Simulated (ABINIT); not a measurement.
A calculation with ABINIT 10.8.3 (patched build) of LaSe (native input, structure typed inline):

Contents of run.abi:

```
# Pseudopotentials
pp_dirpath "./"
pseudos "La.GGA_PBE-JTH.xml, Se.GGA_PBE-JTH.xml"

# Structure
acell 4.285067094 4.285067094 4.285067094 Angstrom
rprim
     0.0000000000     0.7071067812     0.7071067812
     0.7071067812     0.0000000000     0.7071067812
     0.7071067812     0.7071067812     0.0000000000
ntypat 2
znucl 57 34
natom 2
typat 1 2
xred
     0.0000000000     0.0000000000     0.0000000000
     0.5000000000     0.5000000000     0.5000000000

# Plane-wave basis
ecut 20.0
pawecutdg 40.0

# k points
kptopt 1
ngkpt 8 8 8
nshiftk 1
shiftk 0.0 0.0 0.0

# Exchange and correlation
ixc 11

# Bands and occupations
nband 16
occopt 3
tsmear 0.05 eV

# SCF cycle
nstep 100
tolvrs 1.0e-9

# Output
iomode 3
prtwf 0
prtden 0
prteig 0
prtebands 0
enunit 1
```

Potentials or basis: JTH PAW PBE v2.0.

Command:

```console
$ abinit run.abi > log 2>&1
```

Write the same calculation in another form: ASE script, structure typed inline.

As run:

The input run.py:

```python
import json, os
import numpy as np
from ase.units import GPa
from ase.calculators.abinit import Abinit, AbinitProfile
from ase import Atoms

atoms = Atoms(['La', 'Se'],
              cell=[[0.0, 3.03, 3.03], [3.03, 0.0, 3.03], [3.03, 3.03, 0.0]],
              scaled_positions=[[0.0, 0.0, 0.0], [0.5, 0.5, 0.5]],
              pbc=True)

profile = AbinitProfile(command='abinit', pp_paths=[os.path.abspath('pseudos')])
params = dict(
    pps='pawxml', xc='PBE',
    ecut=544.2277,
    pawecutdg=1088.4554,
    kptopt=1,
    ngkpt=[8, 8, 8],
    nshiftk=1,
    shiftk=[0.0, 0.0, 0.0],
    ixc=11,
    nband=16,
    occopt=3,
    tsmear=0.05,
    nstep=100,
    tolvrs=1e-09,
    prtwf=0,
    prtden=0,
)

atoms.calc = Abinit(profile=profile, directory='run', **params)
energy = atoms.get_potential_energy()
forces = atoms.get_forces()
stress = atoms.get_stress()
print(f'energy {energy:.6f} eV')
print('forces (eV/A)')
print(np.round(forces, 5))
print('stress (GPa, Voigt, tension positive)', np.round(stress / GPa, 4))
json.dump(dict(energy=energy, forces=forces.tolist(), stress=stress.tolist(), cell=atoms.cell.tolist(), frac=atoms.get_scaled_positions(wrap=False).tolist()), open('results.json', 'w'))
```

Potentials or basis: JTH PAW PBE v2.0.

Run with:

```bash
$ python run.py
```

Both were run:

|  | native input, structure typed inline | ASE script, structure typed inline |
| --- | --- | --- |
| Pressure | 1.8 GPa | 1.8 GPa |
| Band gap on the k mesh | none (metal or under the smearing width) | none (metal or under the smearing width) |
| Valence electrons inside the program's atomic spheres | La 7.92; Se 4.04 | La 7.92; Se 4.04 |

Keys that steer only the numerical path or the files written may differ.

Time and hardware: of two timed runs behind this (PBE single point; inputs of 2 atoms), the shorter took 29 s of wall time and the longer 30 s, on one thread of Arm Neoverse V1. The hosts were shared with other jobs, which can slow a run.
